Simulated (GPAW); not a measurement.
# ZrC: relaxation of cell and atoms with revPBE+D3(BJ)

ZrC:

```
CELL_PARAMETERS angstrom
0.00000 2.36500 2.36500
2.36500 0.00000 2.36500
2.36500 2.36500 0.00000
ATOMIC_POSITIONS crystal
Zr 0.50000 0.50000 0.50000
C 0.00000 0.00000 0.00000
```

```
Program             : GPAW 26.7.0
Task                : relaxation of cell and atoms
Functional          : revPBE
Dispersion          : D3(BJ)
Potentials or basis : the program's PAW data sets (release 1.2.1) made for this functional
Cutoff              : 800 eV
Basis               : pw
k mesh              : 10 × 10 × 10
Occupations         : fermi-dirac, width 0.05 eV
Spin                : no spin polarisation
Maxiter             : 150
Optimizer           : BFGS
Fmax                : 0.02 eV/Å
Max steps           : 40
Convergence         : density=1e-05 forces=0.0001
```

```yaml
Relaxed_volume: 12.59 Å³/atom
Relaxed_cell: a = 3.290 Å, b = 3.290 Å, c = 3.290 Å, α = 60.00°, β = 60.00°, γ = 60.00°
Space_group_after_relaxing_to_0.05_Å: Fm-3m (No. 225)
Energy_gained_by_relaxing: 21.5 meV/atom
Ionic_steps: 4
Pressure_after_relaxing: 0.0 GPa
Band_gap_on_the_k_mesh: none (metal or under the smearing width)
Dispersion_energy_per_atom: -0.766 eV
```

The path:
```csv
step,energy change (eV),largest force (eV/Å),pressure (GPa),volume (Å³)
1,0.0000,0.0000,-10.60,26.46
2,-0.0264,0.0000,-6.86,25.96
3,-0.0429,0.0000,0.39,25.13
4,-0.0430,0.0000,-0.01,25.17
```

Final structure:
```yaml
crystal:
  lattice:
    - [0.00000, 2.32616, 2.32616]
    - [2.32616, 0.00000, 2.32616]
    - [2.32616, 2.32616, 0.00000]
  atoms:
    - { symbol: Zr, position: [0.50000, 0.50000, 0.50000] }
    - { symbol: C, position: [0.00000, 0.00000, 0.00000] }
```

Levels at points of the mesh, in eV from the Fermi level:
```
           k point  band 5  band 6  band 7  band 8  band 9  band 10  band 11  band 12
(0.00, 0.00, 0.00)  -11.47    0.93    0.93    0.93    1.10     1.10     1.10     2.88
(0.50, 0.50, 0.00)  -10.31   -2.04   -1.85    0.08    0.08     4.59     5.87     5.87
(0.50, 0.50, 0.50)   -8.27   -5.42   -3.04   -3.04    4.65     4.65     5.52     6.65
```

It took 74 s on 1 thread of Arm Neoverse V2 (shared host), peak memory 0.23 GiB.

Caveat: the real-space grid changes only in steps as the cell moves; pairwise dispersion overbinds metals, which lowers pressure and volume.
